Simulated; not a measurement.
An input:

```yaml
crystal:
  lattice:
    - [-2.0009445174, 2.0009445174, 1.6507155024]
    - [2.0009445174, -2.0009445174, 1.6507155024]
    - [2.0009445174, 2.0009445174, -1.6507155024]
  atoms:
    - { symbol: Pa, position: [0.0, 0.0, 0.0] }
hamiltonian:
  xc: revpbe
  pseudopotentials:
    kind: paw
    paw:
      Pa: "pseudopotentials/Pa.paw"
basis:
  ecutwfc: 420
  fft_grid_basis: typed
kpoints:
  mp_grid: { grid: [12, 12, 11], shift: [0, 0, 0] }
magnetization:
  spin_polarized: false
scf:
  occupations: { method: fermi_dirac, width: 0.1 }
relax:
  max_steps: 60
  f_tol: 0.01
  cell: { fix: [volume] }
```

and its output:

```
Warning: crystal.symmetry: narrowed to the stabiliser of the k-point mesh — unitary ops 16 → 4; excluded 12 operations that carry a point of the 12×12×11 mesh (shift [0, 0, 0]) off the mesh (the run samples exactly the mesh kpoints.mp_grid names, as under crystal.symmetry.detect: false, and its converged state has the mesh's symmetry, not the crystal's; ε∞, the Born charges and the force constants of a linear response (`dielectric:` by the response, `phonons.method: dfpt`) are averaged over those of the crystal's operations that the state keeps within a tolerance, where `mesh_tensors`, `unaveraged_element` or `gamma_mean_max_change_ev_ang2` stands beside them; a row that `dielectric.field_direction` solves alone is averaged likewise, with nothing beside; a Γ-centred mesh of equal divisions is mapped onto itself by every operation and keeps the whole group, as does a half-shifted one under kpoints.further_shifts: images)
band count auto-derived: 16 (N_el = 13.0; filled up to band 7; 11 by the electrons, moments and atoms)
Engine: dft, x86_64-unknown-linux-gnu
Pseudopotentials: kind: paw
Pseudopotential: Pa, paw, valence charge 13, recommended cutoff 420 eV (normal) 
Functional definition: revPBE
  parameter kappa = 1.245
  parameter beta = 0.06672455060314922
  exchange = pbe_x(kappa = kappa, mu = beta*pi^2/3)
  correlation = pbe_c(beta = beta)
Crystal: 1 atoms, lattice volume = 26.436 Å³
Basis set: ecut = 420 eV, 529 PW (Γ), exchange–correlation on 48×48×48 points (8 copies of the dense FFT grid, shifted against one another)
Bands: 16, of which v1, the nominal top of the filled ones, is band 7 counted from 1 (6 counted from 0)
Symmetry: 4 space group operations
k-points: 433 of 1584
Non-local potential: Pa, projectors of the file, l = 0: 3, l = 1: 2, l = 2: 2, l = 3: 3
PAW form: soft (Blöchl's): semilocal exchange-correlation on the pseudo side does not see the compensation charge
PAW frozen core: Pa, regenerated for the run's functional, and the local potential with it (the file was generated under x = pbe(κ = 0.804, μ = 0.2195149727645171), c = pbe(β = 0.06672455060314922))
PAW one-centre angular grid: Pa, 590 points (default); XC on 64 Gauss nodes
Initial density: superposition of atomic densities (neutral atoms: chi_scale 0, normalization atom), corrected by the library's trained network
Initial wavefunctions: pseudopotential atomic-orbital guess
Functional: x = revpbe(κ = 1.245, μ = 0.2195149727645171), c = pbe(β = 0.06672455060314922)
SCF iter   1: F=—  HF=-13661.029690 eV  |F-HF|=—  |Δ(HF+E_count)|=         —  Δρ=1.01e-2  dr2=6.59e-3  ethr=1.77e-3  ⟨swp⟩=5.8  Hψ=39018  notcnv=0
SCF iter   2: F=—  HF=-13661.034923 eV  |F-HF|=—  |Δ(HF+E_count)|=   5.23e-3  Δρ=5.93e-3  dr2=2.38e-3  ethr=5.07e-5  ⟨swp⟩=1.1  Hψ=10453  notcnv=0
SCF iter   3: F=—  HF=-13661.037544 eV  |F-HF|=—  |Δ(HF+E_count)|=   2.62e-3  Δρ=4.87e-4  dr2=4.22e-5  ethr=1.83e-5  ⟨swp⟩=2.0  Hψ=9336  notcnv=0
SCF iter   4: F=—  HF=-13661.037550 eV  |F-HF|=—  |Δ(HF+E_count)|=   6.72e-6  Δρ=1.64e-4  dr2=6.01e-6  ethr=3.25e-7  ⟨swp⟩=2.6  Hψ=9934  notcnv=0
SCF iter   5: F=—  HF=-13661.037549 eV  |F-HF|=—  |Δ(HF+E_count)|=   9.96e-7  Δρ=2.58e-5  dr2=1.52e-7  ethr=4.63e-8  ⟨swp⟩=2.4  Hψ=9705  notcnv=0
SCF iter   6: F=-13661.037549 eV  HF=-13661.037549 eV  |F-HF|=1.28e-9  |Δ(HF+E_count)|=   5.98e-8  Δρ=3.98e-6  dr2=3.06e-9  ethr=7.69e-10  ⟨swp⟩=4.0  Hψ=17399  notcnv=0
SCF 1 converged in 6 iterations: F = -13661.037549 eV  dr2 = 3.06e-9
...
iter 4 did not close the SCF: its close was put off for the readings that it lacked (scf_convergence_deferred on its scf_iter line)
SCF iter   4: F=-13661.039503 eV  HF=-13661.039503 eV  |F-HF|=7.28e-12  |Δ(HF+E_count)|=  2.13e-10  Δρ=1.06e-7  dr2=1.44e-12  ethr=1.00e-12  ⟨swp⟩=2.4  Hψ=10006  notcnv=0
iter 5 did not close the SCF: its close was put off for the readings that it lacked (scf_convergence_deferred on its scf_iter line)
SCF iter   5: F=-13661.039503 eV  HF=-13661.039503 eV  |F-HF|=3.64e-12  |Δ(HF+E_count)|=  3.64e-12  Δρ=3.14e-8  dr2=1.18e-13  ethr=1.00e-12  ⟨swp⟩=1.0  Hψ=6928  notcnv=0
iter 6 did not close the SCF: its close was put off for the readings that it lacked (scf_convergence_deferred on its scf_iter line)
SCF iter   6: F=-13661.039503 eV  HF=-13661.039503 eV  |F-HF|=1.82e-12  |Δ(HF+E_count)|=  1.82e-12  Δρ=3.20e-9  dr2=1.83e-15  ethr=1.00e-12  ⟨swp⟩=1.0  Hψ=6928  notcnv=0
iter 7 did not close the SCF: its close was put off for the readings that it lacked (scf_convergence_deferred on its scf_iter line)
SCF iter   7: F=-13661.039503 eV  HF=-13661.039503 eV  |F-HF|=0.00e0  |Δ(HF+E_count)|=  1.82e-12  Δρ=1.07e-9  dr2=2.40e-16  ethr=1.00e-12  ⟨swp⟩=1.0  Hψ=6928  notcnv=0
SCF iter   8: F=-13661.039503 eV  HF=-13661.039503 eV  |F-HF|=3.64e-12  |Δ(HF+E_count)|=    0.00e0  Δρ=2.50e-10  dr2=1.00e-17  ethr=1.00e-12  ⟨swp⟩=2.0  Hψ=17125  notcnv=0
SCF 4 converged in 8 iterations: F = -13661.039503 eV  dr2 = 1.00e-17
relax step   4: F+E_penalty+E_count = -13661.03950279 eV  Δ(F+E_penalty+E_count) = +7.870e-6 eV  max|allowed force component| = 0.000e0 eV/Å  Δτ_max = 0.0000 Å  P = -4.134 GPa  Ω = 26.436 Å³  fix = [volume]  reactions: volume -4.134 GPa  stress off target by 3.11e-2 GPa on what of the cell is left free  SCF on the basis re-selected at this cell (its energy is not comparable with the rows above)  (8 SCF iters)
basis re-selected at this cell: Δ(F+E_penalty+E_count) = +7.870e-6 eV, ΔP = +0.001 GPa vs the last step (what re-selecting the basis moved, of the pressure what is left beyond the Pulay correction that the steps carried, after the strain that the cell walked since its last selection, with what the two solves' SCF thresholds leave and, on support functions, any second-order correction that the steps lacked; it is no measure of the basis error at this ecutwfc). This SCF's stress stands 3.11e-2 GPa from its target on what of the cell is left free (relax.cell.stress_tol is 5.00e-2 GPa) and its largest allowed force component is 0.00e0 eV/Å (relax.f_tol is 1.00e-2 eV/Å): within both
SCF converged after 8 iterations
Free energy (F): -13661.039503 eV
Harris-Foulkes:  -13661.039503 eV  (|F-HF|=3.64e-12)
Internal energy: -13660.953411 eV  (E = F + TS)
E sigma→0 (E₀):  -13660.996457 eV
Entropy (-TS):   -0.086092 eV (-86.092 meV/atom)
Fermi energy:    18.899344 eV
--- Per-component energies (eV) ---
  E_band       = 47.120608
  E_kinetic    = 249.571983
  E_local      = -313.981780  (includes V_loc(G=0)·N_el)
  E_nonlocal   = 189.516373
  E_hartree    = 100.561070
  E_xc         = -235.757399
  E_vxc        = -179.084487  (∫ρ·V_xc dr)
  E_paw        = -12473.230154  (= ΣΔE_a)
  E_vpaw       = -100.023624  (= ΣTr[D̂ρ^β])
  E_aug_tail   = 0.000004  (compensation charges beyond the density's cutoff)
  E_ewald      = -1177.607042
  E_core_change = -0.026466  (= ΣΔE_core)
  E_smearing   = -0.086092  (= −TS)
  E_closure    = 0.000000  (closes the sum)
  Σ components = -13661.039503   (vs F -13661.039503, Δ=0.00e0)
--- Forces (eV/Å), atoms counted from 1 ---
  atom   1  Pa     0.00000000     0.00000000     0.00000000
  max |Σ_I F_I| component: 0.00e0 eV/Å
--- Stress (GPa, compression-positive) ---
       -4.131992      -0.029472       0.004957
       -0.029472      -4.131992       0.004957
        0.004957       0.004957      -4.136813
  P = ⅓ Tr σ = -4.1336 GPa (-41.336 kbar)
--- Relaxed structure (3 steps of the walk, 3 accepted, 1 SCFs on fresh bases) ---
  F+E_penalty+E_count = -13661.03950279 eV   max|allowed force component| = 0.000e0 eV/Å   (the final SCF, on the basis selected at the relaxed cell)
  cell:  # Å, volume = 26.4364 Å³
    - [-2.010521270325063, 2.0146046357180283, 1.6332730002416518]
    - [2.0146046357180283, -2.010521270325063, 1.6332730002416518]
    - [2.0086033385340065, 2.0086033385340065, -1.628323275359493]
  atoms:
    - { symbol: Pa, position: [0.0, 0.0, 0.0] }
```

The revPBE relaxation behind this took 6 s of wall time on 4 threads (processor not recorded). The program was a development build.
